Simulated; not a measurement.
A plane-wave DFT run (scalar-relativistic PAW potentials unless the input names others): input and command.

```yaml
crystal:
  lattice:
    - [0.0, 2.1971630923, 2.2535006075]
    - [2.1971630923, 0.0, 2.2535006075]
    - [2.1971630923, 2.1971630923, 0.0]
  atoms:
    - { symbol: Ga, position: [0.0, 0.0, 0.0] }
    - { symbol: "N", position: [0.75, 0.75, 0.75] }
basis:
  ecutwfc: "20 eV"
kpoints:
  mp_grid: { grid: [10, 10, 10] }
hamiltonian:
  xc: lda
scf:
  occupations: { method: gaussian, width: 0.05 }
  max_iter: 60
output:
  forces: true
  eigenvalues: true
  stress: true
```

```bash
dft run input.yaml --threads 1 --pin off --max-ram 1228MiB --backend cpu --events-out ev --progress --plain --runs-dir out
```

Task: What is wrong with this input?

Result: The program refuses it, because of a cutoff far too low (basis.ecutwfc: 420 → "20 eV"). With the sound run's settings it is accepted.

Abridged log:
```
Error: inconsistent input (basis.ecutwfc, kpoints): the smallest per-k basis holds n_pw = 1 plane waves (k-point 0, counted from 0 among those solved) but the deck needs at least 10 band(s) per channel, and no run solves more bands than the smallest per-k basis has plane waves; raise basis.ecutwfc until the smallest per-k basis, which caps the automatic band count, holds at least 10 plane waves
```